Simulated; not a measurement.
**Convergence of TiAl2 with the plane-wave cutoff**

All numbers below come from DFT PBE, scalar-relativistic, plane waves, PAW.

```xyz
6
Lattice="1.9868 -5.9692 0.0021 2.0411 5.9870 0.0551 0.0583 0.0176 4.1239" Properties=species:S:1:pos:R:3 pbc="T T T"
Ti    2.0270   -1.7592    0.0320
Ti    2.0157    1.7806    0.0652
Al    0.0397    0.0047    0.0774
Al    2.0096   -3.8601    2.1060
Al    2.0332    4.0241    2.1326
Al    2.0135    0.0118    2.0348
```

The Γ-centred k-mesh is 8×8×8 and the occupation rule is Gaussian smearing, 0.1 eV. The spin treatment is unpolarised and the valence charge of the PAW sets is Ti 12, Al 3.

The atoms stay fixed while the plane-wave cutoff is varied. ΔE is the energy extrapolated to zero smearing, less that of the reference run (600 eV). The cell was strained and its atoms displaced at random, so that forces don't vanish. Pressure is positive in compression and holds a correction for the finite cutoff (Pulay stress).

Times are rough; the reference took 2.6 min on 1 thread of Intel(R) Xeon(R) Processor @ 2.50GHz (Skylake/Cascade Lake) (shared host), peak memory 1.1 GiB.

One run gave ΔE = 61.4 meV/atom and P = -2.32 GPa. Which plane-wave cutoff did it use, of 200, 250, 300, 350, 420?

300 eV. All runs:

```
cutoff (eV)  ΔE (meV/atom) P (GPa) largest change of a force component (eV/Å) plane waves at Γ  wall time (s)
        200           2028    -4.38                                       0.248               651             49
        250            411    -0.35                                       0.188               893             58
        300           61.4    -2.32                                       0.035              1169             64
        350           8.30    -2.41                                       0.003              1473             82
        420           0.72    -2.40                                       0.000              1945             96
        600           0.00    -2.41                                       0.000              3293            160
```